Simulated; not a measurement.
# CoO (Fm-3m): a series of runs

One crystal, CoO, is run at these levels: PBEsol; tasks: single point, equation of state.

Everything below comes from runs of the program. Logs are shortened: lines on timing, memory, paths and dates and some standing lists are left out, and cuts for length are marked.

**1. The crystal as given**

The structure is cubic, space group Fm-3m (No. 225). Conventional cell: a = 4.263 Å, b = 4.263 Å, c = 4.263 Å, α = 90.00°, β = 90.00°, γ = 90.00°. Co (site symmetry m-3m) has 6 O at 2.13 Å as nearest neighbours. O (site symmetry m-3m) has 6 Co at 2.13 Å as nearest neighbours.

**2. Single point, PBEsol, collinear spin, ferromagnetic start, 9.10 Å³/atom (volume scaled by 0.94)**

The input, input.yaml:

```yaml
crystal:
  lattice:
    - [0.0, 2.0879877907, 2.0879877907]
    - [2.0879877907, 0.0, 2.0879877907]
    - [2.0879877907, 2.0879877907, 0.0]
  atoms:
    - { symbol: Co, position: [0.0, 0.0, 0.0], spin: 2.0 }
    - { symbol: O, position: [0.5, 0.5, 0.5] }
kpoints:
  mp_grid: { grid: [11, 11, 11] }
scf:
  occupations: { method: fermi_dirac, width: 0.05 }
hamiltonian:
  xc: pbesol
  pseudopotentials: { kind: all_electron, lapw: { basis_error: 0.001 } }
magnetization:
  spin_polarized: true
output:
  forces: true
  stress: true
  eigenvalues: true
```

Potentials or basis: all-electron LAPW, scalar-relativistic.

Command:

```bash
dft run input.yaml --threads 2 --pin off --max-ram 6144MiB --backend cpu --events-out ev --progress --plain --runs-dir out
```

What it wrote:

```text
Warning: RAYON_NUM_THREADS=2 ignored (pool sized by the plan → 2); use --threads N
LAPW: plane waves up to 9.934 Å⁻¹, error target 1.0e-3 eV per atom; small_component_spin mean_spin; O in spheres of 0.946 Å, 8 of its electrons in bands, Dirac shells []; Co in spheres of 1.142 Å, 17 of its electrons in bands, Dirac shells [] (how accurate: hamiltonian.pseudopotentials.lapw.basis_error, Limitations)
Engine: dft, aarch64-unknown-linux-gnu
Pseudopotentials: kind: all_electron
Pseudopotential: Co, LAPW, valence charge 17, lapw/all_electron/scalar/gaussian/Co, Koelling and Harmon's equation, gaussian nucleus
Pseudopotential: O, LAPW, valence charge 8, lapw/all_electron/scalar/gaussian/O, Koelling and Harmon's equation, gaussian nucleus
Functional definition: PBEsol
  exchange = pbesol_x
  correlation = pbesol_c
Crystal: 2 atoms, lattice volume = 18.206 Å³
Basis set: ecut = 376.00596735924637 eV, 307 PW (Γ), exchange–correlation at level 2
Bands: 18, of which v1, the nominal top of the filled ones, is band 13 counted from 1 (12 counted from 0)
Symmetry: 48 space group operations
Space group: Fm-3m (ITA 225), of the structure as read, at distance tolerance 2.6e-5 Å
Magnetic group: BNS 225.116 (UNI 1618), of the structure as read, at distance tolerance 2.6e-5 Å
k-points: 56 of 1331
Non-local potential: Co, projectors of the file, none
Non-local potential: O, projectors of the file, none
Initial density: superposition of atomic densities (chi_scale 0.1, normalization cell, long waves kept (reshape's long-wave potential 0.00 eV rms))
Starting moments: Σ|m| = 2 μB on 1 of 2 sites
Initial wavefunctions: plane waves of lowest kinetic energy (no species holds an atomic orbital)
Functional: x = pbesol(κ = 0.804, μ = 0.12345679012345678), c = pbesol(β = 0.046)
iter 1 solved again at ethr=5.58e-3 eV; its pass at ethr=1.00e-1 eV (dr2=1.39e0 eV) is discarded
SCF iter   1: F=—  HF=-39925.447757 eV  |F-HF|=—  |Δ(HF+E_count)|=         —  Δρ=6.01e-2 (↑5.83e-2 ↓6.01e-2)  dr2=1.39e0  dr2_m=2.80e-1  M=3.000 μB ∫|m|=3.002 μB  β_m=0.30  ethr=5.58e-3  ⟨swp⟩=2.0  Hψ=13183  notcnv=0
Mixer restart at iter 1: flushing history
preconditioner: auto → none  [metal: Δε(μ)=0.012 eV  Ē_g=14.567 eV  σ=0.050 eV  W_gap=0.06  n_scr=8 (ndim 8)  ℏωp=33.7 eV  f_vac=0.000  D(μ)=3.82/eV (n_scr^D=64)  sad-step TF]
SCF iter   2: F=—  HF=-39924.741699 eV  |F-HF|=—  |Δ(HF+E_count)|=   7.06e-1  Δρ=3.28e-2 (↑3.28e-2 ↓2.68e-2)  dr2=2.87e-1  dr2_m=9.02e-2  M=2.883 μB ∫|m|=2.885 μB  β_m=0.44  ethr=5.57e-3  ⟨swp⟩=2.0  Hψ=6033  notcnv=0
SCF iter   3: F=—  HF=-39924.694715 eV  |F-HF|=—  |Δ(HF+E_count)|=         —  Δρ=1.49e-2 (↑1.49e-2 ↓1.14e-2)  dr2=8.25e-2  dr2_m=1.34e-2  M=2.861 μB ∫|m|=2.868 μB  β_m=0.44  ethr=1.15e-3  ⟨swp⟩=2.0  Hψ=6016  notcnv=0
Mixer restart at iter 3: flushing history
iter 4 solved again at ethr=2.04e-5 eV; its pass at ethr=3.30e-4 eV (dr2=5.09e-3 eV) is discarded
SCF iter   4: F=—  HF=-39924.693037 eV  |F-HF|=—  |Δ(HF+E_count)|=         —  Δρ=6.05e-3 (↑6.05e-3 ↓3.14e-3)  dr2=5.08e-3  dr2_m=2.42e-3  M=2.797 μB ∫|m|=2.805 μB  β_m=0.50  ethr=2.04e-5  ⟨swp⟩=2.0  Hψ=9986  notcnv=0
the basis was enlarged: its passes take 1.8 MiB over the memory plan, 2 of 2 planned eigensolver slots
SCF iter   5: F=—  HF=-39924.703231 eV  |F-HF|=—  |Δ(HF+E_count)|=   1.02e-2  Δρ=4.63e-3 (↑4.63e-3 ↓3.50e-3)  dr2=7.69e-3  dr2_m=1.31e-3  M=2.829 μB ∫|m|=2.840 μB  β_m=0.58  ethr=2.03e-5  ⟨swp⟩=2.7  Hψ=5929  notcnv=0
SCF iter   6: F=—  HF=-39924.705041 eV  |F-HF|=—  |Δ(HF+E_count)|=   1.81e-3  Δρ=5.36e-4 (↑2.87e-4 ↓5.36e-4)  dr2=2.79e-5  dr2_m=2.22e-5  M=2.808 μB ∫|m|=2.821 μB  β_m=0.66  ethr=2.03e-5  ⟨swp⟩=2.0  Hψ=5532  notcnv=0
SCF iter   7: F=—  HF=-39924.705128 eV  |F-HF|=—  |Δ(HF+E_count)|=   8.68e-5  Δρ=1.74e-4 (↑8.66e-5 ↓1.74e-4)  dr2=6.33e-6  dr2_m=1.47e-6  M=2.809 μB ∫|m|=2.823 μB  β_m=0.65  ethr=1.12e-7  ⟨swp⟩=2.9  Hψ=5833  notcnv=0
SCF iter   8: F=—  HF=-39924.705130 eV  |F-HF|=—  |Δ(HF+E_count)|=   2.05e-6  Δρ=5.93e-5 (↑4.20e-5 ↓5.93e-5)  dr2=5.42e-7  dr2_m=3.15e-7  M=2.810 μB ∫|m|=2.824 μB  β_m=0.66  ethr=2.53e-8  ⟨swp⟩=2.6  Hψ=5699  notcnv=0
SCF iter   9: F=—  HF=-39924.705131 eV  |F-HF|=—  |Δ(HF+E_count)|=   9.61e-7  Δρ=3.81e-5 (↑1.84e-5 ↓3.81e-5)  dr2=1.91e-7  dr2_m=1.00e-7  M=2.810 μB ∫|m|=2.824 μB  β_m=0.83  ethr=2.17e-9  ⟨swp⟩=2.0  Hψ=5504  notcnv=0
SCF iter  10: F=—  HF=-39924.705131 eV  |F-HF|=—  |Δ(HF+E_count)|=   3.73e-7  Δρ=4.56e-6 (↑2.72e-6 ↓4.56e-6)  dr2=2.33e-9  dr2_m=1.81e-9  M=2.810 μB ∫|m|=2.824 μB  β_m=0.92  ethr=7.66e-10  ⟨swp⟩=2.7  Hψ=5647  notcnv=0
SCF iter  11: F=-39924.705131 eV  HF=-39924.705131 eV  |F-HF|=4.15e-10  |Δ(HF+E_count)|=   2.55e-9  Δρ=7.76e-7 (↑2.40e-7 ↓7.76e-7)  dr2=1.71e-10  dr2_m=1.92e-11  M=2.810 μB ∫|m|=2.824 μB  ethr=9.31e-12  ⟨swp⟩=3.0  Hψ=5816  notcnv=0
SCF 1 converged in 11 iterations: F = -39924.705131 eV  dr2 = 1.71e-10
SCF converged after 11 iterations
Magnetization: 2.8103 μB (13.9051 up, 11.0949 down)
Absolute magnetization: 2.8241 μB (∫|ρ↑−ρ↓|)
Spin contamination: 0.0094 ħ² per cell (⟨S²⟩ above its minimum at these occupations)
Per-site moments (μB) at R_I (Å): [(2.4838766009701754, 1.1422144491502089), (0.3050254563435275, 0.9457733104363489)]
Free energy (F): -39924.705131 eV
Harris-Foulkes:  -39924.705131 eV  (|F-HF|=4.15e-10)
Internal energy: -39924.673481 eV  (E = F + TS)
E sigma→0 (E₀):  -39924.689306 eV
Entropy (-TS):   -0.031650 eV (-15.825 meV/atom)
Fermi energy:    15.281537 eV
--- Per-component energies (eV) ---
  E_band       = -1256.030734
  E_kinetic    = 40479.377222
  E_xc         = -1817.062519
  E_electrostatic = -78586.988184  (all electrons and nuclei)
  E_smearing   = -0.031650  (= −TS)
  E_closure    = 0.000000  (closes the sum)
  E_atoms      = -39909.458948  (free atoms, spherical and without spin; not in F)
  Σ components = -39924.705131   (vs F -39924.705131, Δ=0.00e0)
  Basis errors (estimates in eV, not in F): energy 3.7e-4 per atom: plane waves 3.3e-4 (1.8e-4 summed), levels above the bands 1.9e-140, relativity 2.4e-8, radial functions 4.2e-5, core shells 1.3e-8; eigenvalues (radial functions only) 9.2e-7; not estimated: angular momenta, meshes, grids; target (lapw.basis_error) 1.0e-3; muffin-tin radii O 0.946 Å, Co 1.142 Å
--- Forces (eV/Å), atoms counted from 1 ---
  atom   1  Co    -0.00000000     0.00000000    -0.00000000
  atom   2  O      0.00000000    -0.00000000     0.00000000
  max |Σ_I F_I| component: 1.72e-29 eV/Å
--- Stress (GPa, compression-positive) ---
       -0.613487       0.000000       0.000000
        0.000000      -0.613487       0.000000
        0.000000       0.000000      -0.613487
  P = ⅓ Tr σ = -0.6135 GPa (-6.135 kbar)
--- Band table (eV; the first three rows and the last of 112) ---
  k-point 0 ↑: bands = ["-490.0160", "-81.2812", "-44.6771", "-44.6771", "-44.6771", "-5.5618", "11.7420", "11.7420", "11.7420", "11.9678", "11.9678", "12.0827", "12.0827", "12.0827", "16.3842", "31.9067", "33.5519", "33.5519"]
  k-point 1 ↑: bands = ["-490.0160", "-81.2808", "-44.6812", "-44.6777", "-44.6777", "-5.4647", "10.8782", "10.9453", "10.9453", "12.1325", "12.1325", "12.4068", "12.8180", "12.8180", "16.9617", "30.4255", "33.2974", "33.2974"]
  k-point 2 ↑: bands = ["-490.0160", "-81.2797", "-44.6919", "-44.6791", "-44.6791", "-5.1928", "9.5201", "10.1451", "10.1451", "12.3075", "12.3075", "12.6624", "13.7274", "13.7274", "18.1666", "28.3042", "32.2475", "32.2475"]
  k-point 55 ↓: bands = ["-489.7395", "-78.3541", "-41.8648", "-41.8620", "-41.8463", "-3.4514", "8.9270", "8.9921", "9.8545", "14.6657", "14.9631", "15.4437", "16.1253", "16.8555", "24.5349", "25.7048", "25.8057", "29.3168"]
```

It took 14 s on 2 threads of Arm Neoverse V1, shared host; peak memory 0.44 GiB.

Results:

```
Free energy            : -39924.7051 eV
Pressure               : -0.6 GPa
Band gap on the k mesh : none (metal or under the smearing width)
Net moment             : 2.81 μB per cell
Absolute moment        : 2.82 μB per cell
Site moments           : Co +2.48; O +0.31 μB
```

Caveat: a cell with one magnetic atom can't hold antiferromagnetic order, which such compounds often take; semilocal functionals often make such compounds metallic where correlation or magnetic order opens a gap, which also shifts bond lengths.

**3. Single point, PBEsol, collinear spin, ferromagnetic start, 9.30 Å³/atom (volume scaled by 0.96)**

input.yaml: that of step 2 with these lines changed.

```diff
@@ -2,5 +2,5 @@
   lattice:
-    - [0.0, 2.0879877907, 2.0879877907]
-    - [2.0879877907, 0.0, 2.0879877907]
-    - [2.0879877907, 2.0879877907, 0.0]
+    - [0.0, 2.1026924146, 2.1026924146]
+    - [2.1026924146, 0.0, 2.1026924146]
+    - [2.1026924146, 2.1026924146, 0.0]
   atoms:
```

Potentials or basis: all-electron LAPW, scalar-relativistic.

Command:

```bash
dft run input.yaml --threads 2 --pin off --max-ram 6144MiB --backend cpu --events-out ev --progress --plain --runs-dir out
```

Run time: 14 s. Hardware: 2 threads of Arm Neoverse V1, shared host; peak memory 0.43 GiB.

Results (log left out):

| Item | Value |
| --- | --- |
| Free energy | -39924.6990 eV |
| Pressure | -4.4 GPa |
| Band gap on the k mesh | none (metal or under the smearing width) |
| Net moment | 2.86 μB per cell |
| Absolute moment | 2.88 μB per cell |
| Site moments | Co +2.53; O +0.32 μB |

Caveat: a cell with one magnetic atom can't hold antiferromagnetic order, which such compounds often take; semilocal functionals often make such compounds metallic where correlation or magnetic order opens a gap, which also shifts bond lengths.

**4. Single point, PBEsol, collinear spin, ferromagnetic start, 9.49 Å³/atom (volume scaled by 0.98)**

input.yaml: that of step 3 with these lines changed.

```diff
@@ -2,5 +2,5 @@
   lattice:
-    - [0.0, 2.1026924146, 2.1026924146]
-    - [2.1026924146, 0.0, 2.1026924146]
-    - [2.1026924146, 2.1026924146, 0.0]
+    - [0.0, 2.1171941998, 2.1171941998]
+    - [2.1171941998, 0.0, 2.1171941998]
+    - [2.1171941998, 2.1171941998, 0.0]
   atoms:
```

Command:

```bash
dft run input.yaml --threads 2 --pin off --max-ram 6144MiB --backend cpu --events-out ev --progress --plain --runs-dir out
```

Wall time 15 s (2 threads of Arm Neoverse V1, shared host); peak memory 0.43 GiB.

Results (log left out):

- Free energy: -39924.6843 eV
- Pressure: -7.7 GPa
- Band gap on the k mesh: none (metal or under the smearing width)
- Net moment: 2.92 μB per cell
- Absolute moment: 2.93 μB per cell
- Site moments: Co +2.57; O +0.33 μB

Caveat: a cell with one magnetic atom can't hold antiferromagnetic order, which such compounds often take; semilocal functionals often make such compounds metallic where correlation or magnetic order opens a gap, which also shifts bond lengths.

**5. Single point, PBEsol, collinear spin, ferromagnetic start, 9.68 Å³/atom**

input.yaml: that of step 4 with these lines changed.

```diff
@@ -2,5 +2,5 @@
   lattice:
-    - [0.0, 2.1171941998, 2.1171941998]
-    - [2.1171941998, 0.0, 2.1171941998]
-    - [2.1171941998, 2.1171941998, 0.0]
+    - [0.0, 2.1315, 2.1315]
+    - [2.1315, 0.0, 2.1315]
+    - [2.1315, 2.1315, 0.0]
   atoms:
```

Command:

```bash
dft run input.yaml --threads 2 --pin off --max-ram 6144MiB --backend cpu --events-out ev --progress --plain --runs-dir out
```

Run time: 14 s. Hardware: 2 threads of Arm Neoverse V1, shared host; peak memory 0.43 GiB.

Results (log left out):

- Free energy: -39924.6618 eV
- Pressure: -10.8 GPa
- Band gap on the k mesh: none (metal or under the smearing width)
- Net moment: 2.96 μB per cell
- Absolute moment: 2.97 μB per cell
- Site moments: Co +2.60; O +0.34 μB

Caveat: a cell with one magnetic atom can't hold antiferromagnetic order, which such compounds often take; semilocal functionals often make such compounds metallic where correlation or magnetic order opens a gap, which also shifts bond lengths.

**6. Single point, PBEsol, collinear spin, ferromagnetic start, 9.88 Å³/atom (volume scaled by 1.02)**

input.yaml: that of step 5 with these lines changed.

```diff
@@ -2,5 +2,5 @@
   lattice:
-    - [0.0, 2.1315, 2.1315]
-    - [2.1315, 0.0, 2.1315]
-    - [2.1315, 2.1315, 0.0]
+    - [0.0, 2.1456163054, 2.1456163054]
+    - [2.1456163054, 0.0, 2.1456163054]
+    - [2.1456163054, 2.1456163054, 0.0]
   atoms:
```

Potentials or basis: all-electron LAPW, scalar-relativistic.

Command:

```bash
dft run input.yaml --threads 2 --pin off --max-ram 6144MiB --backend cpu --events-out ev --progress --plain --runs-dir out
```

It took 14 s on 2 threads of Arm Neoverse V1, shared host; peak memory 0.43 GiB.

Results (log left out):

| Property | Result |
| --- | --- |
| Free energy | -39924.6320 eV |
| Pressure | -13.8 GPa |
| Band gap on the k mesh | none (metal or under the smearing width) |
| Net moment | 2.98 μB per cell |
| Absolute moment | 3.00 μB per cell |
| Site moments | Co +2.62; O +0.34 μB |

Caveat: a cell with one magnetic atom can't hold antiferromagnetic order, which such compounds often take; semilocal functionals often make such compounds metallic where correlation or magnetic order opens a gap, which also shifts bond lengths.

**7. Single point, PBEsol, collinear spin, ferromagnetic start, 10.07 Å³/atom (volume scaled by 1.04)**

input.yaml: that of step 6 with these lines changed.

```diff
@@ -2,5 +2,5 @@
   lattice:
-    - [0.0, 2.1456163054, 2.1456163054]
-    - [2.1456163054, 0.0, 2.1456163054]
-    - [2.1456163054, 2.1456163054, 0.0]
+    - [0.0, 2.1595492692, 2.1595492692]
+    - [2.1595492692, 0.0, 2.1595492692]
+    - [2.1595492692, 2.1595492692, 0.0]
   atoms:
```

Command:

```bash
dft run input.yaml --threads 2 --pin off --max-ram 6144MiB --backend cpu --events-out ev --progress --plain --runs-dir out
```

It took 14 s on 2 threads of Arm Neoverse V1, shared host; peak memory 0.43 GiB.

The run converged. Its results:

```
Free energy            : -39924.5954 eV
Pressure               : -16.4 GPa
Band gap on the k mesh : none (metal or under the smearing width)
Net moment             : 2.99 μB per cell
Absolute moment        : 3.01 μB per cell
Site moments           : Co +2.63; O +0.35 μB
```

Caveat: a cell with one magnetic atom can't hold antiferromagnetic order, which such compounds often take; semilocal functionals often make such compounds metallic where correlation or magnetic order opens a gap, which also shifts bond lengths.

**8. Single point, PBEsol, collinear spin, ferromagnetic start, 10.27 Å³/atom (volume scaled by 1.06)**

input.yaml: that of step 7 with these lines changed.

```diff
@@ -2,5 +2,5 @@
   lattice:
-    - [0.0, 2.1595492692, 2.1595492692]
-    - [2.1595492692, 0.0, 2.1595492692]
-    - [2.1595492692, 2.1595492692, 0.0]
+    - [0.0, 2.173304731, 2.173304731]
+    - [2.173304731, 0.0, 2.173304731]
+    - [2.173304731, 2.173304731, 0.0]
   atoms:
```

Command:

```bash
dft run input.yaml --threads 2 --pin off --max-ram 6144MiB --backend cpu --events-out ev --progress --plain --runs-dir out
```

It took 14 s on 2 threads of Arm Neoverse V1, shared host; peak memory 0.43 GiB.

It converged, with:

| Property | Result |
| --- | --- |
| Free energy | -39924.5527 eV |
| Pressure | -18.9 GPa |
| Band gap on the k mesh | none (metal or under the smearing width) |
| Net moment | 3.00 μB per cell |
| Absolute moment | 3.01 μB per cell |
| Site moments | Co +2.63; O +0.35 μB |

Caveat: a cell with one magnetic atom can't hold antiferromagnetic order, which such compounds often take; semilocal functionals often make such compounds metallic where correlation or magnetic order opens a gap, which also shifts bond lengths.

**9. Equation of state, PBEsol, collinear spin, ferromagnetic start**

Potentials or basis: all-electron LAPW, scalar-relativistic.

No new run: the results of the series are fitted here.

What came out:

```
Equilibrium volume : 9.07 Å³/atom (rough: see the caveat)
Bulk modulus       : 180 GPa (rough)
```

Energy against volume, from the lowest point:
| volume (Å³/atom) | energy (meV/atom) |
| --- | --- |
| 9.103 | 0.00 |
| 9.297 | 3.06 |
| 9.490 | 10.43 |
| 9.684 | 21.68 |
| 9.878 | 36.57 |
| 10.071 | 54.85 |
| 10.265 | 76.23 |

Caveat: the fit is doubtful: noisy points or a state that changes with volume; the minimum lies near or beyond the end of the volumes run.
